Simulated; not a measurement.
**LuAs, one cell by several methods**

```yaml
crystal:
  lattice:
    - [0.11353, 2.89495, 2.89495]
    - [2.89495, 0.11353, 2.89495]
    - [2.89495, 2.89495, 0.11353]
  atoms:
    - { symbol: Lu, position: [0.50000, 0.50000, 0.50000] }
    - { symbol: As, position: [0.00000, 0.00000, 0.00000] }
```

Atoms are numbered in the order listed.

Structure from Materials Project entry mp-2017 (possibly hypothetical), not relaxed further. The listed cell was then made from it by scaling, straining or moving an atom.

Spin–orbit coupling is left out, though it moves levels of the heavy atoms by tenths of an eV or more.

Methods: DFT, r2SCAN, PAW with the program's default frozen-core files, scalar-relativistic; DFT, r2SCAN, all-electron PAW with datasets made for the crystal, scalar-relativistic; DFT, r2SCAN, all-electron LAPW, scalar-relativistic.

For PAW: a Γ-centred 10×10×10 k mesh, Fermi–Dirac smearing of 0.08 eV, cutoff 500 eV, no spin polarisation; the PAW files were made with PBE, and the program remakes their frozen cores for this functional. The crystal-made all-electron datasets (AE datasets) take a cutoff of 340 eV at this cell. LAPW targets a basis error of 0.5 meV/atom. The runs share mesh, smearing and spin set-up. Plane-wave (PAW) pressures include the program's estimate of the Pulay term.

Stress and pressure are positive in compression.

The change that made this cell: equal xy, yz and zx engineering shear strains of +4 %.

No spin–orbit coupling: at heavy atoms the gradients can be off by tens of per cent for that reason.

In a metal, gradients converge slowly with the k mesh: the values move by tens of per cent from one mesh to another, at times in sign, so only the comparison on one mesh counts.

```
                             quantity    PAW  AE datasets   LAPW
                       pressure (GPa)  -0.01        -0.03  -0.03
                      stress yz (GPa)  -2.17        -2.17  -2.17
                      stress xz (GPa)  -2.17        -2.17  -2.17
                      stress xy (GPa)  -2.17        -2.17  -2.17
field gradient Vzz at Lu1 (10²¹ V/m²)  -1.17        -1.19      –
field gradient Vzz at As2 (10²¹ V/m²)   1.43         1.41      –
```

PAW's pressure differs from the LAPW value by +0.03 GPa. Datasets made for the crystal and LAPW share parts of one code, so their agreement isn't an independent check.

Time and hardware: 3 timed runs behind this (inputs of 2 atoms) took 24 to 64 s of wall time each, on one thread of Arm Neoverse V1. Launch command: `dft run input.yaml --threads 1 --pin off --max-ram 2048MiB --backend cpu --events-out ev --progress --plain --runs-dir out`. The hosts were shared with other jobs. The program was a development build.
